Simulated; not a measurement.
# 95Mo nuclear quadrupole resonance in HfMo2O8

Cell: a computed structure from the Materials Project (it need not be an observed phase).

```cif
data_HfMo2O8
_symmetry_space_group_name_H-M 'C2/c'
_symmetry_Int_Tables_number 15
_cell_length_a 11.4754
_cell_length_b 8.0901
_cell_length_c 7.5590
_cell_angle_alpha 90.000
_cell_angle_beta 122.308
_cell_angle_gamma 90.000
loop_
_atom_site_label
_atom_site_type_symbol
_atom_site_symmetry_multiplicity
_atom_site_Wyckoff_symbol
_atom_site_fract_x
_atom_site_fract_y
_atom_site_fract_z
Hf Hf 4 e 0.5000 0.4795 0.7500
Mo Mo 8 f 0.7154 0.7777 0.7582
O7 O 8 f 0.6461 0.6986 0.2878
O8 O 8 f 0.6548 0.6588 0.9377
O10 O 8 f 0.6253 0.0414 0.1654
O11 O 8 f 0.5921 0.3881 0.0777
```

One atom of each set is listed; the run and its k-mesh use a cell of 22 atoms with edges of 7.02, 7.02, 7.56 Å.

Method: Kohn–Sham DFT, r2SCAN, plane waves and PAW, scalar-relativistic, 500 eV cutoff, Γ-centred 4×4×3 k-points, Fermi–Dirac smearing 0.02 eV.

95Mo: I = 5/2, Q = -22.00 mb (year-2017 value). Static lattice, zero field.

**Question.** The simulated lines lie at 1.54, 2.04 MHz. What are |C_Q|, η and |V_zz| at Mo?

**Answer.** For I = 5/2 and η = 0 the lines are 3|C_Q|/20 and twice that; η pulls their ratio below 2. Here |C_Q| = 7.30 MHz, η = 0.68 and |V_zz| = 13.73 × 10²¹ V/m². The calculation gives V_zz negative; the lines don't show the sign. The site has 5 O at 1.71–2.06 Å.

At this cell the r2SCAN pressure is -9 GPa, so with r2SCAN the cell would shrink if it were relaxed. The entry's cell may itself be off. The largest force is 1.7 eV/Å, so the atoms aren't at the calculated equilibrium and relaxing them would move these values. Without spin–orbit coupling (the program notes it for Mo) the gradients can shift by some per cent, and by up to a factor of two, as the program warns.

The run took 2.1 min of wall time (2.1 min of CPU time) and 1.6 GiB at its peak, on 1 thread of Arm Neoverse V2 (aarch64; 8 cores open to the job, memory cap 2.5 GiB, no GPU), a shared host with a load of 0.5 a core.
